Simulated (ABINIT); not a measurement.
# Ti2C in ABINIT: the effect of functional

Ti2C:

```
Ti C
1.0
     1.54070    0.88952    4.81377
    -1.54070    0.88952    4.81377
     0.00000   -1.77905    4.81377
Ti C
2 1
Direct
  0.75450 0.75450 0.75450
  0.24550 0.24550 0.24550
  0.50000 0.50000 0.50000
```

The cell comes from a database or a generator and needn't be the stable form of this composition.

Alike in all runs:

```yaml
Program: ABINIT 10.8.3 (patched build)
Task: single point
Potentials_or_basis: JTH PAW PBE v2.0
Cutoff: 626 eV
k_mesh: 10 × 10 × 10
Occupations: fermi-dirac, width 0.05 eV
Spin: no spin polarisation
```

```tsv
functional	pressure (GPa)	largest force (eV/Å)
LDA	?	?
PBEsol	-4.1	0.13
RPBE	4.6	0.17
BLYP	6.5	0.26
AM05	-4.5	0.18
r2SCAN	3.2	0.04
SCAN	4.4	0.10
revPBE	3.7	0.14
PW91	0.8	0.04
WC	-3.7	0.11
```

Q: What does the run with functional LDA give?

A: Pressure -8.7 GPa; largest force 0.32 eV/Å.

Caveats: the PAW data sets were made with another functional, which shifts forces and pressure a little.

Runs at the PBE level aren't shown here.

Time and hardware: 10 timed runs behind this (inputs of 3 atoms) took 4.2 to 16 min of wall time each (median 4.4 min), on one thread of Arm Neoverse V1. Of these: PBEsol single point, 4.2 min; r2SCAN single point, 16 min. Launch command: `abinit run.abi > log 2>&1`. This isn't a like-for-like benchmark. The hosts were shared with other jobs.
